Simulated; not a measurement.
Wires are cut from relaxed bulk AlP (P6_3mc, not its usual structure, 20.88 Å³/atom, gap on the mesh 1.96 eV); atoms and period are relaxed, and energies count from that bulk.

Theory: DFT PBE, scalar-relativistic, plane waves, PAW.

Cutoff 420 eV, Gaussian smearing of 0.05 eV, energies at zero smearing, symmetry of each start kept, collinear spin where a moment is listed.

```tsv
start	atoms	k mesh	excess energy (eV per host atom)	line energy (eV/Å)	period (Å)	gap on the mesh (eV)	highest filled level or Fermi level under vacuum (eV)	size of the moment (μB per cell)
[001] wire, 12 host atoms a period	12	1×1×5	0.866	1.651	6.298	1.20	5.32	0.00
[001] wire, 18 host atoms a period*	18	1×1×5	0.548	1.593	6.193	1.37	5.40	0.00
```

* ends far from its start.

The gap is read on a mesh, which can miss the band edges, so it can be too wide.

Each run keeps its start's symmetry and one magnetic start, so lower states can exist.

Cost: 2 runs of about 95 core-minutes in all, on Arm Neoverse V1 (shared hosts).